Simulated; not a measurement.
Space group Pm-3m (No. 221). a = 3.927 Å, b = 3.927 Å, c = 3.927 Å, α = 90.00°, β = 90.00°, γ = 90.00°
```json
{"atom": "Mn", "site": "1a", "symmetry": "m-3m", "x": "0.0000", "y": "0.0000", "z": "0.0000"}
{"atom": "Pt", "site": "3c", "symmetry": "4/mm.m", "x": "0.0000", "y": "0.5000", "z": "0.5000"}
```

Equation of state of this MnPt3 structure (not necessarily the ground state), with shape and atoms relaxed at each volume where symmetry leaves them free. It has no gap at any of these volumes. All numbers below come from an electronic-structure code, DFT PBE, scalar-relativistic, plane waves, PAW.

Plane waves to 420 eV, a k mesh through Γ of 12×12×12 on the computed 4-atom cell and Gaussian smearing (0.10 eV); collinear spin.

```csv
V (Å³/atom),E − E(largest V) (meV/atom),P (GPa)
13.319,109.86,38.97
13.773,17.72,26.40
14.227,-41.79,15.92
14.681,-74.13,7.21
15.136,-83.90,-0.01
15.590,-75.01,-5.94
16.044,-50.89,-10.76
16.649,0.00,-15.82
```

Q: Fit a third-order Birch–Murnaghan equation to E(V).

A: V0 = 15.13 Å³/atom, B0 = 217 GPa, B0' = 5.4.

Spin-orbit coupling is left out, which matters for the bands of heavy elements. Only parallel moments were tried here.

Wall times with 4 atoms in the input, where recorded: PBE single point (7 runs), 9.8 to 17 s each on one thread of AMD EPYC 9R45 (Zen 5); PBE cell relaxation, 3 min on one thread of Arm Neoverse V1. Each time covers all that its run computed. The hosts were shared, so the times are rough. The program was a development build.
